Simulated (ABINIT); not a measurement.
Crystal: YbAs.

```
Yb As
1.0
     0.00000    2.84900    2.84900
     2.84900    0.00000    2.84900
     2.84900    2.84900    0.00000
Yb As
1 1
Direct
  0.00000 0.00000 0.00000
  0.50000 0.50000 0.50000
```

Base run:

* Program: ABINIT 10.8.3 (patched build)
* Functional: r2SCAN
* Potentials or basis: JTH PAW PBE v2.0
* Cutoff: 653 eV
* k mesh: 8 × 8 × 8
* Occupations: fermi-dirac, width 0.05 eV
* Spin: collinear spin, ferromagnetic start
* Starting moments: [1.0, 0.0] μB

Its results: band gap on the k mesh none (metal or under the smearing width); pressure 4.0 GPa; net moment 0.36 μB per cell; site moments Yb +0.35; As +0.00 μB.

Question: The run is repeated on the same cell with these changes: potentials or basis from JTH PAW PBE v2.0 to unnamed-code PAW PBE default generated set, frozen core; cutoff from 653 eV to 490 eV; fine-grid cutoff from 1251.72 eV to 979.61 eV. What comes out?

Answer: Band gap on the k mesh none (metal or under the smearing width); pressure 2.8 GPa; net moment 0.27 μB per cell; site moments Yb +0.26; As +0.00 μB.

Caveats: small starting moments can end in a higher magnetic state in this program; the PAW data sets were made with another functional, which shifts forces and pressure a little; spin-orbit coupling is left out, which moves the levels of the heavy elements; without U or exact exchange the f levels are misplaced, which can close gaps and shift moments and volumes.

Time and hardware: of two timed runs behind this (r2SCAN band structure; inputs of 2 atoms), the shorter needed 12 min of wall time and the longer 16 min, on 4 MPI ranks of Arm Neoverse V1. Launch command: `mpirun --bind-to none -np 4 abinit run.abi > log 2>&1`. The hosts were shared with other jobs, which can slow a run.
